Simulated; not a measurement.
Band structure of TlI

```
CELL_PARAMETERS angstrom
4.19800 0.00000 0.00000
0.00000 4.19800 0.00000
0.00000 0.00000 4.19800
ATOMIC_POSITIONS crystal
Tl 0.00000 0.00000 0.00000
I 0.50000 0.50000 0.50000
```

Atom numbers follow the list: Tl1, I2.

The cell is COD entry 9008795, as deposited and not checked against the literature; nothing was relaxed.

Computed with DFT, PBE, all-electron LAPW, Dirac equation with spin-orbit coupling.

Sampling and basis: a Γ-centred 6×6×6 k mesh, Fermi–Dirac smearing of 0.03 eV, basis error target 0.5 meV/atom, no spin polarisation.

Points in fractions of the reciprocal vectors of this cell: Γ (0, 0, 0), X (0, 0.5, 0), M (0.5, 0.5, 0), R (0.5, 0.5, 0.5). The path runs Γ–X–M–Γ–R–X–R–M. Energies are in eV from the top of the valence band; (×n) counts levels within 4 meV of each other, which need not be degenerate by symmetry.

Task: List the levels at M between -8 and 6 eV.

Result: -4.24 (×2), -3.19 (×2), -2.85 (×2), -0.36 (×2), 4.01 (×2), 4.84 (×2).

Task: List the levels at Γ between -8 and 6 eV.

Result: -4.54 (×2), -1.86 (×2), -0.81 (×4), 4.81 (×2), 5.68 (×4).

Task: List the levels at X between -8 and 6 eV.

Result: -5.69 (×2), -1.12 (×2), -0.18 (×2), 0.00 (×2), 1.59 (×2), 4.11 (×2), 5.01 (×2).

Task: What is the band gap?

Result: 0.76 eV, indirect from X (0, 0.5, 0) to R (0.5, 0.5, 0.5).

Time and hardware: the run behind this (2 atoms in its input) took 67 s on one thread of Intel Xeon Platinum 8488C (Sapphire Rapids), with a peak memory of 0.52 GiB. The command was `dft run input.yaml --threads 1 --pin off --max-ram 2048MiB --backend cpu --events-out ev --progress --plain --runs-dir out`. The host was shared with other jobs. The program was a development build.
